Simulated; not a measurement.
Density of states of a Ti3Sn cell (a packing that fell into a crystal (Pmmn at 0.1 Å)), per eV and atom, broadened by Gaussian smearing of width 0.1 eV and averaged over bins of 0.3 eV, from 8 eV under the Fermi level at most up to where the solved bands end.

All numbers below come from DFT PBE, scalar-relativistic, plane waves, PAW.

Cutoff 420 eV; k points 7×6×6 on the computed 8-atom cell (Γ-centred); Gaussian smearing, width 0.10 eV; no spin polarisation.

```
CELL_PARAMETERS angstrom
4.77034 0.01192 -0.01538
-0.00833 5.28534 -0.00443
0.01812 0.00987 5.72721
ATOMIC_POSITIONS crystal
Ti 0.77434 0.94088 0.54525
Ti 0.27572 0.14817 0.29365
Ti 0.77350 0.44457 0.79386
Ti 0.27487 0.65165 0.04457
Ti 0.27481 0.65186 0.54224
Ti 0.77441 0.94110 0.04292
Sn 0.77516 0.45488 0.29384
Sn 0.27405 0.13788 0.79367
```

```csv
E − E_F (eV),total,Ti 3d,Sn 5p,Ti 4s,Sn 5s
-7.90,0.555,0.076,0.010,0.084,0.373
-7.60,0.308,0.057,0.005,0.025,0.216
-7.30,0.012,0.003,0.000,0.000,0.008
-7.00,0.000,0.000,0.000,0.000,0.000
-6.70,0.000,0.000,0.000,0.000,0.000
-6.40,0.000,0.000,0.000,0.000,0.000
-6.10,0.000,0.000,0.000,0.000,0.000
-5.80,0.000,0.000,0.000,0.000,0.000
-5.50,0.000,0.000,0.000,0.000,0.000
-5.20,0.005,0.000,0.002,0.002,0.000
-4.90,0.118,0.012,0.046,0.047,0.002
-4.60,0.407,0.059,0.165,0.142,0.013
-4.30,0.506,0.095,0.213,0.146,0.019
-4.00,0.352,0.085,0.147,0.082,0.019
-3.70,0.358,0.093,0.156,0.079,0.013
-3.40,0.395,0.118,0.184,0.068,0.009
-3.10,0.519,0.189,0.243,0.064,0.007
-2.80,0.541,0.220,0.243,0.057,0.005
-2.50,0.752,0.342,0.313,0.075,0.003
-2.20,0.857,0.443,0.327,0.063,0.003
-1.90,0.422,0.258,0.109,0.041,0.001
-1.60,0.723,0.534,0.071,0.092,0.003
-1.30,1.139,0.914,0.058,0.116,0.005
-1.00,1.274,1.051,0.077,0.081,0.004
-0.70,1.547,1.320,0.070,0.058,0.009
-0.40,1.008,0.893,0.043,0.026,0.004
-0.10,0.987,0.900,0.036,0.017,0.002
0.20,1.332,1.221,0.044,0.020,0.004
0.50,1.589,1.452,0.051,0.028,0.007
```

The columns after the total are the largest Löwdin projections on the valence shells of the potentials, so they needn't add up, and the weight of a shell that a potential lacks goes to other orbitals. The cell has no gap on the mesh.

Cost: 2 runs of about 1.8 core-minutes in all (earlier runs that led there not counted), on Intel Xeon 6975P-C (Granite Rapids) (shared hosts).